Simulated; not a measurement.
Zone-centre phonons of Bi2Pd: input and output

These are results of an electronic-structure code, DFT PBEsol, scalar-relativistic, plane waves, PAW, not measurements.

Launched with:
```bash
dft run input.yaml --threads 2 --pin off --max-ram 7168MiB --backend cpu --events-out ev --progress --plain --runs-dir out
```

Input (bare energies are in eV):
```yaml
crystal:
  lattice:
    - [6.3482289937, -2.1256485847, -0.0152351981]
    - [6.3482289937, 2.1256485847, -0.0152351981]
    - [-1.2428623148, 0.0, 5.5241695698]
  atoms:
    - { symbol: Bi, position: [0.1569812739, 0.1569812739, 0.3166581515] }
    - { symbol: Bi, position: [0.8430187261, 0.8430187261, 0.6833418485] }
    - { symbol: Bi, position: [0.5730288985, 0.5730288985, 0.7926156833] }
    - { symbol: Bi, position: [0.4269711015, 0.4269711015, 0.2073843167] }
    - { symbol: Pd, position: [0.2240327463, 0.2240327463, 0.8320745789] }
    - { symbol: Pd, position: [0.7759672537, 0.7759672537, 0.1679254211] }
basis:
  ecutwfc: 420
kpoints:
  mp_grid: { grid: [10, 10, 6] }
hamiltonian:
  xc: pbesol
scf:
  occupations: { method: fermi_dirac, width: 0.15 }
output:
  eigenvalues: true
phonons:
  method: dfpt
  eigenvectors: true
```

Results section of the output:
```
--- Phonons (Γ-DFPT): 9 representative perturbations + reference, on 172 of 600 k-points (Σ response iterations 30) ---
  k mesh reduced under 2 symmetry operations, with k and −k counted as one. Each operation leaves every solved displacement unchanged or reverses it
  ASR residual: 5.476e-4 → 0.000e0 eV/Å²; symmetrization residual: 4.882e-5 eV/Å²
  ASR residual per site (eV/Å²): 8.44e-5 8.44e-5 7.99e-5 7.99e-5 5.48e-4 5.48e-4
  Γ frequencies (cm⁻¹): 0.00 0.00 0.00 50.03 56.89 57.68 67.60 67.90 73.76 73.94 88.34 94.68 113.04 113.51 130.83 131.98 143.72 169.35
  non-analytic LO–TO correction: not included (Born effective charges unavailable; polar crystals: no LO–TO splitting at Γ)
```

It took 20 min on 2 threads of Arm Neoverse V1, on a shared host, peak memory 4.4 GiB.

In a metal, frequencies and elastic constants depend on the k mesh and the smearing, soft modes and shear constants most. Spin–orbit coupling is left out, which can shift energies with elements as heavy as these.